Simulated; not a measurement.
# C, C215 defect cell: relaxing cell and atoms, single point and relaxing the atoms, part 1 of 2

The task, for C, C215 defect cell: 4 runs in a chain (relaxing cell and atoms, single point and relaxing the atoms).

Computed with an electronic-structure code (DFT PBE, scalar-relativistic, plane waves, PAW, unless a step's input says otherwise).

**The experiment to reproduce.**

From “Characterization of the Materials Synthesized by High Pressure-High Temperature Treatment of a Polymer Derived t-BC2N Ceramic”, 2011, pmc:5448883, for a powder of C: lattice constant a 3.567 Å.

From “Fermi level pinning by defects can explain the large reported carbon 1s binding energy variations in diamond”, 2019, arxiv:1902.02958, for a bulk crystal of C: band gap 5.5 eV.

The runs below are set against these values where they give the same quantity.

**1. The system as given**

The structure is cubic, space group Fd-3m (No. 227). The conventional cell has a = 3.570 Å, b = 3.570 Å, c = 3.570 Å, α = 90.00°, β = 90.00°, γ = 90.00°. Around C (site symmetry -43m) lie 4 C at 1.55 Å.

Coordinates:

```xyz
2
Lattice="0.0000 1.7850 1.7850 1.7850 0.0000 1.7850 1.7850 1.7850 0.0000" Properties=species:S:1:pos:R:3 pbc="T T T"
C     0.0000    0.0000    0.0000
C     0.8925    0.8925    0.8925
```

**2. Relaxing cell and atoms: C, no spin**

File input.yaml:

```yaml
crystal:
  lattice:
    - [0.0, 1.785, 1.785]
    - [1.785, 0.0, 1.785]
    - [1.785, 1.785, 0.0]
  atoms:
    - { symbol: C, position: [0.0, 0.0, 0.0] }
    - { symbol: C, position: [0.25, 0.25, 0.25] }
scf:
  occupations: { method: gaussian, width: 0.02 }
output:
  forces: true
  stress: true
  eigenvalues: true
kpoints:
  mp_grid: { grid: [26, 26, 26] }
hamiltonian:
  xc: pbe
relax:
  f_tol: 0.005
  adjacent_minimum: "off"
  cell: { stress_tol: 0.02 }
```

On the command line:

```sh
> dft run input.yaml --threads 4 --pin off --max-ram 14336MiB --backend cpu --events-out ev --progress --plain --runs-dir out
```

Log, cut to the lines that bear on the results:

```text
Warning: RAYON_NUM_THREADS=4 ignored (pool sized by the plan → 4); use --threads N
[...]
Pseudopotentials: kind: paw
Pseudopotential: C, paw, valence charge 4, recommended cutoff 420 eV (normal), C.paw
Functional definition: PBE
[...]
Crystal: 2 atoms, lattice volume = 11.375 Å³
Basis set: ecut = 420 eV, 229 PW (Γ), exchange–correlation on 36×36×36 points (8 copies of the dense FFT grid, shifted against one another)
Bands: 8, of which v1, the nominal top of the filled ones, is band 4 counted from 1 (3 counted from 0)
Symmetry: 48 space group operations
Space group: Fd-3m (ITA 227), of the structure as read, at distance tolerance 2.2e-5 Å
k-points: 511 of 17576
[...]
SCF iter   1: F=—  HF=-501.615611 eV  |F-HF|=—  |Δ(HF+E_count)|=         —  Δρ=1.77e-3  dr2=1.00e-4  ethr=1.77e-3  ⟨swp⟩=5.4  Hψ=27443  notcnv=0
[...]
relax step   1: F+E_penalty+E_count = -501.61573537 eV  Δ(F+E_penalty+E_count) = +0.000e0 eV  max|allowed force component| = 9.252e-17 eV/Å  Δτ_max = 0.0000 Å  P = +0.577 GPa  Ω = 11.375 Å³  (6 SCF iters, dr2 threshold 1.00e-7 eV, accepted)
[...]
relax step   3: F+E_penalty+E_count = -501.61566642 eV  Δ(F+E_penalty+E_count) = +3.289e-5 eV  max|allowed force component| = 1.758e-16 eV/Å  Δτ_max = 0.0000 Å  P = +0.000 GPa  Ω = 11.390 Å³  energy of the carried Pulay correction = -9.553e-5 eV  (6 SCF iters, dr2 threshold 1.24e-7 eV, accepted)
[...]
relax step   4: F+E_penalty+E_count = -501.61577611 eV  Δ(F+E_penalty+E_count) = -1.097e-4 eV  max|allowed force component| = 1.295e-16 eV/Å  Δτ_max = 0.0000 Å  P = +0.015 GPa  Ω = 11.390 Å³  stress off target by 1.47e-2 GPa  SCF on the basis re-selected at this cell (its energy is not [...]
SCF converged after 7 iterations
Free energy (F): -501.615776 eV
[...]
E sigma→0 (E₀):  -501.615776 eV
Fermi energy:    15.311149 eV
[...]
--- Forces (eV/Å), atoms counted from 1 ---
  atom   1  C      0.00000000    -0.00000000     0.00000000
  atom   2  C     -0.00000000     0.00000000     0.00000000
[...]
--- Stress (GPa, compression-positive) ---
        0.014735      -0.000000      -0.000000
       -0.000000       0.014735      -0.000000
       -0.000000      -0.000000       0.014735
  P = ⅓ Tr σ = 0.0147 GPa (0.147 kbar)
--- Band table (eV; the first three rows and the last of 511) ---
  k-point 0: bands = ["-8.1811", "13.2439", "13.2439", "13.2439", "18.8265", "18.8265", "18.8265", "26.4299"]
[...]
--- Relaxed structure (3 steps of the walk, 3 accepted, 1 SCFs on fresh bases) ---
  F+E_penalty+E_count = -501.61577611 eV   max|allowed force component| = 1.295e-16 eV/Å   (the final SCF, on the basis selected at the relaxed cell)
  cell:  # Å, volume = 11.3896 Å³
    - [1.1146126321959098e-35, 1.7857718240950322, 1.7857718240950322]
    - [1.7857718240950322, -3.662298648643705e-35, 1.7857718240950322]
    - [1.7857718240950322, 1.7857718240950322, -3.18460752055974e-36]
  atoms:
    - { symbol: C, position: [3.596507832655902e-35, -2.2478173954099365e-36, 2.6973808744919265e-35] }
    - { symbol: C, position: [0.24999999999999997, 0.24999999999999997, 0.24999999999999997] }
```

Wall time 5.8 s (4 threads of AMD EPYC 7R43 (Zen 3), shared host); peak memory 0.39 GiB.

Step by step:

```csv
step,E - E(step 1) (eV/cell),largest force component (eV/Å),pressure (GPa),volume (Å³)
1,0.0000,0.0000,0.58,11.37
2,0.0000,0.0000,0.22,11.38
3,0.0001,0.0000,0.00,11.39
4,0.0000,0.0000,0.01,11.39
```

Step 1 is the start. Step 4 repeats the geometry before it on a plane-wave basis chosen anew for that cell, so its energy need not be comparable with the rows above.

Lengths and angles in the start's conventional setting:

|  | before | after | change |
| --- | --- | --- | --- |
| a (Å) | 3.570 | 3.572 | 0.0 % |
| b (Å) | 3.570 | 3.572 | 0.0 % |
| c (Å) | 3.570 | 3.572 | 0.0 % |
| volume (Å³/atom) | 5.69 | 5.69 | +0.1 % |
| shortest distance (Å) | 1.546 | 1.547 | 0.0 % |
| space group (0.01 Å) | Fd-3m | Fd-3m | same |

Forces and stress were held to the start's 48 operations: a distortion of lower symmetry was not tested.

**3. Single point**

It takes the final geometry of step 2: a supercell is built.

File input.yaml:

```yaml
crystal:
  lattice:
    - [10.7146309446, 0.0, 0.0]
    - [0.0, 10.7146309446, 0.0]
    - [0.0, 0.0, 10.7146309446]
  atoms:
    - { symbol: C, position: [0.6666666667, 0.0, 0.0] }
    - { symbol: C, position: [0.8333333333, 0.1666666667, 0.0] }
    - { symbol: C, position: [0.8333333333, 0.0, 0.1666666667] }
    - { symbol: C, position: [0.3333333333, 0.0, 0.0] }
    - { symbol: C, position: [0.5, 0.1666666667, 0.0] }
    - { symbol: C, position: [0.6666666667, 0.3333333333, 0.0] }
    - { symbol: C, position: [0.8333333333, 0.5, 0.0] }
    - { symbol: C, position: [0.5, 0.0, 0.1666666667] }
    - { symbol: C, position: [0.6666666667, 0.1666666667, 0.1666666667] }
    - { symbol: C, position: [0.8333333333, 0.3333333333, 0.1666666667] }
    - { symbol: C, position: [0.6666666667, 0.0, 0.3333333333] }
    - { symbol: C, position: [0.8333333333, 0.1666666667, 0.3333333333] }
    - { symbol: C, position: [0.8333333333, 0.0, 0.5] }
    - { symbol: C, position: [0.0, 0.0, 0.0] }
    - { symbol: C, position: [0.1666666667, 0.1666666667, 0.0] }
    - { symbol: C, position: [0.3333333333, 0.3333333333, 0.0] }
    - { symbol: C, position: [0.5, 0.5, 0.0] }
    - { symbol: C, position: [0.6666666667, 0.6666666667, 0.0] }
    - { symbol: C, position: [0.8333333333, 0.8333333333, 0.0] }
    - { symbol: C, position: [0.1666666667, 0.0, 0.1666666667] }
    - { symbol: C, position: [0.3333333333, 0.1666666667, 0.1666666667] }
    - { symbol: C, position: [0.5, 0.3333333333, 0.1666666667] }
    - { symbol: C, position: [0.6666666667, 0.5, 0.1666666667] }
    - { symbol: C, position: [0.8333333333, 0.6666666667, 0.1666666667] }
    - { symbol: C, position: [0.3333333333, 0.0, 0.3333333333] }
    - { symbol: C, position: [0.5, 0.1666666667, 0.3333333333] }
    - { symbol: C, position: [0.6666666667, 0.3333333333, 0.3333333333] }
    - { symbol: C, position: [0.8333333333, 0.5, 0.3333333333] }
    - { symbol: C, position: [0.5, 0.0, 0.5] }
    - { symbol: C, position: [0.6666666667, 0.1666666667, 0.5] }
    - { symbol: C, position: [0.8333333333, 0.3333333333, 0.5] }
    - { symbol: C, position: [0.6666666667, 0.0, 0.6666666667] }
    - { symbol: C, position: [0.8333333333, 0.1666666667, 0.6666666667] }
    - { symbol: C, position: [0.8333333333, 0.0, 0.8333333333] }
    - { symbol: C, position: [0.0, 0.3333333333, 0.0] }
    - { symbol: C, position: [0.1666666667, 0.5, 0.0] }
    - { symbol: C, position: [0.3333333333, 0.6666666667, 0.0] }
    - { symbol: C, position: [0.5, 0.8333333333, 0.0] }
    - { symbol: C, position: [0.0, 0.1666666667, 0.1666666667] }
    - { symbol: C, position: [0.1666666667, 0.3333333333, 0.1666666667] }
    - { symbol: C, position: [0.3333333333, 0.5, 0.1666666667] }
    - { symbol: C, position: [0.5, 0.6666666667, 0.1666666667] }
    - { symbol: C, position: [0.6666666667, 0.8333333333, 0.1666666667] }
    - { symbol: C, position: [0.0, 0.0, 0.3333333333] }
    - { symbol: C, position: [0.1666666667, 0.1666666667, 0.3333333333] }
    - { symbol: C, position: [0.3333333333, 0.3333333333, 0.3333333333] }
    - { symbol: C, position: [0.5, 0.5, 0.3333333333] }
    - { symbol: C, position: [0.6666666667, 0.6666666667, 0.3333333333] }
    - { symbol: C, position: [0.8333333333, 0.8333333333, 0.3333333333] }
    - { symbol: C, position: [0.1666666667, 0.0, 0.5] }
    - { symbol: C, position: [0.3333333333, 0.1666666667, 0.5] }
    - { symbol: C, position: [0.5, 0.3333333333, 0.5] }
    - { symbol: C, position: [0.6666666667, 0.5, 0.5] }
    - { symbol: C, position: [0.8333333333, 0.6666666667, 0.5] }
    - { symbol: C, position: [0.3333333333, 0.0, 0.6666666667] }
    - { symbol: C, position: [0.5, 0.1666666667, 0.6666666667] }
    - { symbol: C, position: [0.6666666667, 0.3333333333, 0.6666666667] }
    - { symbol: C, position: [0.8333333333, 0.5, 0.6666666667] }
    - { symbol: C, position: [0.5, 0.0, 0.8333333333] }
    - { symbol: C, position: [0.6666666667, 0.1666666667, 0.8333333333] }
    - { symbol: C, position: [0.8333333333, 0.3333333333, 0.8333333333] }
    - { symbol: C, position: [0.0, 0.6666666667, 0.0] }
    - { symbol: C, position: [0.1666666667, 0.8333333333, 0.0] }
    - { symbol: C, position: [0.0, 0.5, 0.1666666667] }
    - { symbol: C, position: [0.1666666667, 0.6666666667, 0.1666666667] }
    - { symbol: C, position: [0.3333333333, 0.8333333333, 0.1666666667] }
    - { symbol: C, position: [0.0, 0.3333333333, 0.3333333333] }
    - { symbol: C, position: [0.1666666667, 0.5, 0.3333333333] }
    - { symbol: C, position: [0.3333333333, 0.6666666667, 0.3333333333] }
    - { symbol: C, position: [0.5, 0.8333333333, 0.3333333333] }
    - { symbol: C, position: [0.0, 0.1666666667, 0.5] }
    - { symbol: C, position: [0.1666666667, 0.3333333333, 0.5] }
    - { symbol: C, position: [0.3333333333, 0.5, 0.5] }
    - { symbol: C, position: [0.5, 0.6666666667, 0.5] }
    - { symbol: C, position: [0.6666666667, 0.8333333333, 0.5] }
    - { symbol: C, position: [0.0, 0.0, 0.6666666667] }
    - { symbol: C, position: [0.1666666667, 0.1666666667, 0.6666666667] }
    - { symbol: C, position: [0.3333333333, 0.3333333333, 0.6666666667] }
    - { symbol: C, position: [0.5, 0.5, 0.6666666667] }
    - { symbol: C, position: [0.6666666667, 0.6666666667, 0.6666666667] }
    - { symbol: C, position: [0.8333333333, 0.8333333333, 0.6666666667] }
    - { symbol: C, position: [0.1666666667, 0.0, 0.8333333333] }
    - { symbol: C, position: [0.3333333333, 0.1666666667, 0.8333333333] }
    - { symbol: C, position: [0.5, 0.3333333333, 0.8333333333] }
    - { symbol: C, position: [0.6666666667, 0.5, 0.8333333333] }
    - { symbol: C, position: [0.8333333333, 0.6666666667, 0.8333333333] }
    - { symbol: C, position: [0.0, 0.8333333333, 0.1666666667] }
    - { symbol: C, position: [0.0, 0.6666666667, 0.3333333333] }
    - { symbol: C, position: [0.1666666667, 0.8333333333, 0.3333333333] }
    - { symbol: C, position: [0.0, 0.5, 0.5] }
    - { symbol: C, position: [0.1666666667, 0.6666666667, 0.5] }
    - { symbol: C, position: [0.3333333333, 0.8333333333, 0.5] }
    - { symbol: C, position: [0.0, 0.3333333333, 0.6666666667] }
    - { symbol: C, position: [0.1666666667, 0.5, 0.6666666667] }
    - { symbol: C, position: [0.3333333333, 0.6666666667, 0.6666666667] }
    - { symbol: C, position: [0.5, 0.8333333333, 0.6666666667] }
    - { symbol: C, position: [0.0, 0.1666666667, 0.8333333333] }
    - { symbol: C, position: [0.1666666667, 0.3333333333, 0.8333333333] }
    - { symbol: C, position: [0.3333333333, 0.5, 0.8333333333] }
    - { symbol: C, position: [0.5, 0.6666666667, 0.8333333333] }
    - { symbol: C, position: [0.6666666667, 0.8333333333, 0.8333333333] }
    - { symbol: C, position: [0.0, 0.8333333333, 0.5] }
    - { symbol: C, position: [0.0, 0.6666666667, 0.6666666667] }
    - { symbol: C, position: [0.1666666667, 0.8333333333, 0.6666666667] }
    - { symbol: C, position: [0.0, 0.5, 0.8333333333] }
    - { symbol: C, position: [0.1666666667, 0.6666666667, 0.8333333333] }
    - { symbol: C, position: [0.3333333333, 0.8333333333, 0.8333333333] }
    - { symbol: C, position: [0.0, 0.8333333333, 0.8333333333] }
    - { symbol: C, position: [0.75, 0.0833333333, 0.0833333333] }
    - { symbol: C, position: [0.9166666667, 0.25, 0.0833333333] }
    - { symbol: C, position: [0.9166666667, 0.0833333333, 0.25] }
    - { symbol: C, position: [0.4166666667, 0.0833333333, 0.0833333333] }
    - { symbol: C, position: [0.5833333333, 0.25, 0.0833333333] }
    - { symbol: C, position: [0.75, 0.4166666667, 0.0833333333] }
    - { symbol: C, position: [0.9166666667, 0.5833333333, 0.0833333333] }
    - { symbol: C, position: [0.5833333333, 0.0833333333, 0.25] }
    - { symbol: C, position: [0.75, 0.25, 0.25] }
    - { symbol: C, position: [0.9166666667, 0.4166666667, 0.25] }
    - { symbol: C, position: [0.75, 0.0833333333, 0.4166666667] }
    - { symbol: C, position: [0.9166666667, 0.25, 0.4166666667] }
    - { symbol: C, position: [0.9166666667, 0.0833333333, 0.5833333333] }
    - { symbol: C, position: [0.0833333333, 0.0833333333, 0.0833333333] }
    - { symbol: C, position: [0.25, 0.25, 0.0833333333] }
    - { symbol: C, position: [0.4166666667, 0.4166666667, 0.0833333333] }
    - { symbol: C, position: [0.5833333333, 0.5833333333, 0.0833333333] }
    - { symbol: C, position: [0.75, 0.75, 0.0833333333] }
    - { symbol: C, position: [0.9166666667, 0.9166666667, 0.0833333333] }
    - { symbol: C, position: [0.25, 0.0833333333, 0.25] }
    - { symbol: C, position: [0.4166666667, 0.25, 0.25] }
    - { symbol: C, position: [0.5833333333, 0.4166666667, 0.25] }
    - { symbol: C, position: [0.75, 0.5833333333, 0.25] }
    - { symbol: C, position: [0.9166666667, 0.75, 0.25] }
    - { symbol: C, position: [0.4166666667, 0.0833333333, 0.4166666667] }
    - { symbol: C, position: [0.5833333333, 0.25, 0.4166666667] }
    - { symbol: C, position: [0.75, 0.4166666667, 0.4166666667] }
    - { symbol: C, position: [0.9166666667, 0.5833333333, 0.4166666667] }
    - { symbol: C, position: [0.5833333333, 0.0833333333, 0.5833333333] }
    - { symbol: C, position: [0.75, 0.25, 0.5833333333] }
    - { symbol: C, position: [0.9166666667, 0.4166666667, 0.5833333333] }
    - { symbol: C, position: [0.75, 0.0833333333, 0.75] }
    - { symbol: C, position: [0.9166666667, 0.25, 0.75] }
    - { symbol: C, position: [0.9166666667, 0.0833333333, 0.9166666667] }
    - { symbol: C, position: [0.0833333333, 0.4166666667, 0.0833333333] }
    - { symbol: C, position: [0.25, 0.5833333333, 0.0833333333] }
    - { symbol: C, position: [0.4166666667, 0.75, 0.0833333333] }
    - { symbol: C, position: [0.5833333333, 0.9166666667, 0.0833333333] }
    - { symbol: C, position: [0.0833333333, 0.25, 0.25] }
    - { symbol: C, position: [0.25, 0.4166666667, 0.25] }
    - { symbol: C, position: [0.4166666667, 0.5833333333, 0.25] }
    - { symbol: C, position: [0.5833333333, 0.75, 0.25] }
    - { symbol: C, position: [0.75, 0.9166666667, 0.25] }
    - { symbol: C, position: [0.0833333333, 0.0833333333, 0.4166666667] }
    - { symbol: C, position: [0.25, 0.25, 0.4166666667] }
    - { symbol: C, position: [0.4166666667, 0.4166666667, 0.4166666667] }
    - { symbol: C, position: [0.5833333333, 0.5833333333, 0.4166666667] }
    - { symbol: C, position: [0.75, 0.75, 0.4166666667] }
    - { symbol: C, position: [0.9166666667, 0.9166666667, 0.4166666667] }
    - { symbol: C, position: [0.25, 0.0833333333, 0.5833333333] }
    - { symbol: C, position: [0.4166666667, 0.25, 0.5833333333] }
    - { symbol: C, position: [0.5833333333, 0.4166666667, 0.5833333333] }
    - { symbol: C, position: [0.75, 0.5833333333, 0.5833333333] }
    - { symbol: C, position: [0.9166666667, 0.75, 0.5833333333] }
    - { symbol: C, position: [0.4166666667, 0.0833333333, 0.75] }
    - { symbol: C, position: [0.5833333333, 0.25, 0.75] }
    - { symbol: C, position: [0.75, 0.4166666667, 0.75] }
    - { symbol: C, position: [0.9166666667, 0.5833333333, 0.75] }
    - { symbol: C, position: [0.5833333333, 0.0833333333, 0.9166666667] }
    - { symbol: C, position: [0.75, 0.25, 0.9166666667] }
    - { symbol: C, position: [0.9166666667, 0.4166666667, 0.9166666667] }
    - { symbol: C, position: [0.0833333333, 0.75, 0.0833333333] }
    - { symbol: C, position: [0.25, 0.9166666667, 0.0833333333] }
    - { symbol: C, position: [0.0833333333, 0.5833333333, 0.25] }
    - { symbol: C, position: [0.25, 0.75, 0.25] }
    - { symbol: C, position: [0.4166666667, 0.9166666667, 0.25] }
    - { symbol: C, position: [0.0833333333, 0.4166666667, 0.4166666667] }
    - { symbol: C, position: [0.25, 0.5833333333, 0.4166666667] }
    - { symbol: C, position: [0.4166666667, 0.75, 0.4166666667] }
    - { symbol: C, position: [0.5833333333, 0.9166666667, 0.4166666667] }
    - { symbol: C, position: [0.0833333333, 0.25, 0.5833333333] }
    - { symbol: C, position: [0.25, 0.4166666667, 0.5833333333] }
    - { symbol: C, position: [0.4166666667, 0.5833333333, 0.5833333333] }
    - { symbol: C, position: [0.5833333333, 0.75, 0.5833333333] }
    - { symbol: C, position: [0.75, 0.9166666667, 0.5833333333] }
    - { symbol: C, position: [0.0833333333, 0.0833333333, 0.75] }
    - { symbol: C, position: [0.25, 0.25, 0.75] }
    - { symbol: C, position: [0.4166666667, 0.4166666667, 0.75] }
    - { symbol: C, position: [0.5833333333, 0.5833333333, 0.75] }
    - { symbol: C, position: [0.75, 0.75, 0.75] }
    - { symbol: C, position: [0.9166666667, 0.9166666667, 0.75] }
    - { symbol: C, position: [0.25, 0.0833333333, 0.9166666667] }
    - { symbol: C, position: [0.4166666667, 0.25, 0.9166666667] }
    - { symbol: C, position: [0.5833333333, 0.4166666667, 0.9166666667] }
    - { symbol: C, position: [0.75, 0.5833333333, 0.9166666667] }
    - { symbol: C, position: [0.9166666667, 0.75, 0.9166666667] }
    - { symbol: C, position: [0.0833333333, 0.9166666667, 0.25] }
    - { symbol: C, position: [0.0833333333, 0.75, 0.4166666667] }
    - { symbol: C, position: [0.25, 0.9166666667, 0.4166666667] }
    - { symbol: C, position: [0.0833333333, 0.5833333333, 0.5833333333] }
    - { symbol: C, position: [0.25, 0.75, 0.5833333333] }
    - { symbol: C, position: [0.4166666667, 0.9166666667, 0.5833333333] }
    - { symbol: C, position: [0.0833333333, 0.4166666667, 0.75] }
    - { symbol: C, position: [0.25, 0.5833333333, 0.75] }
    - { symbol: C, position: [0.4166666667, 0.75, 0.75] }
    - { symbol: C, position: [0.5833333333, 0.9166666667, 0.75] }
    - { symbol: C, position: [0.0833333333, 0.25, 0.9166666667] }
    - { symbol: C, position: [0.25, 0.4166666667, 0.9166666667] }
    - { symbol: C, position: [0.4166666667, 0.5833333333, 0.9166666667] }
    - { symbol: C, position: [0.5833333333, 0.75, 0.9166666667] }
    - { symbol: C, position: [0.75, 0.9166666667, 0.9166666667] }
    - { symbol: C, position: [0.0833333333, 0.9166666667, 0.5833333333] }
    - { symbol: C, position: [0.0833333333, 0.75, 0.75] }
    - { symbol: C, position: [0.25, 0.9166666667, 0.75] }
    - { symbol: C, position: [0.0833333333, 0.5833333333, 0.9166666667] }
    - { symbol: C, position: [0.25, 0.75, 0.9166666667] }
    - { symbol: C, position: [0.4166666667, 0.9166666667, 0.9166666667] }
    - { symbol: C, position: [0.0833333333, 0.9166666667, 0.9166666667] }
scf:
  occupations: { method: gaussian, width: 0.02 }
output:
  forces: true
  stress: true
  eigenvalues: true
hamiltonian:
  xc: pbe
kpoints:
  mp_grid: { grid: [1, 1, 1] }
```

On the command line:

```sh
> dft run input.yaml --threads 4 --pin off --max-ram 14336MiB --backend cpu --events-out ev --progress --plain --runs-dir out
```

Log, cut to the lines that bear on the results:

```text
Warning: RAYON_NUM_THREADS=4 ignored (pool sized by the plan → 4); use --threads N
[...]
[... 3 set-up lines as earlier in the session ...]
[...]
Crystal: 216 atoms, lattice volume = 1230.075 Å³
Basis set: ecut = 420 eV, 23871 PW (Γ), exchange–correlation on 144×144×144 points (8 copies of the dense FFT grid, shifted against one another)
Bands: 648, of which v1, the nominal top of the filled ones, is band 432 counted from 1 (431 counted from 0)
Symmetry: 5184 space group operations
Space group: Fd-3m (ITA 227), of the structure as read, at distance tolerance 1.1e-4 Å
k-points: 1
[...]
SCF iter   1: F=—  HF=-54172.656104 eV  |F-HF|=—  |Δ(HF+E_count)|=         —  Δρ=2.07e-3  dr2=2.30e-2  ethr=1.77e-3  ⟨swp⟩=5.0  Hψ=2663  notcnv=0  defer=48
[...]
SCF iter   6: F=-54172.681303 eV  HF=-54172.681303 eV  |F-HF|=8.29e-10  |Δ(HF+E_count)|=   4.29e-9  Δρ=4.93e-7  dr2=1.78e-9  ethr=7.31e-12  ⟨swp⟩=6.0  Hψ=1997  notcnv=0
[...]
SCF converged after 6 iterations
Free energy (F): -54172.681303 eV
[...]
E sigma→0 (E₀):  -54172.681303 eV
Fermi energy:    15.323530 eV
[...]
--- Forces (eV/Å), atoms counted from 1 ---
  atom   1  C      0.00000000     0.00000000    -0.00000000
  atom   2  C      0.00000000     0.00000000     0.00000000
  atom   3  C      0.00000000     0.00000000     0.00000000
  atom   4  C      0.00000000     0.00000000    -0.00000000
  atom   5  C     -0.00000000     0.00000000    -0.00000000
  atom   6  C      0.00000000     0.00000000     0.00000000
  atom   7  C      0.00000000     0.00000000     0.00000000
  atom   8  C      0.00000000     0.00000000     0.00000000
[...]
--- Stress (GPa, compression-positive) ---
        0.168483      -0.000000       0.000000
       -0.000000       0.168483       0.000000
        0.000000      -0.000000       0.168483
  P = ⅓ Tr σ = 0.1685 GPa (1.685 kbar)
--- Band table (eV) ---
[...]
```

Wall time 19 s (4 threads of AMD EPYC 7R43 (Zen 3), shared host); peak memory 2.1 GiB.

(Continued in part 2 of 2.)
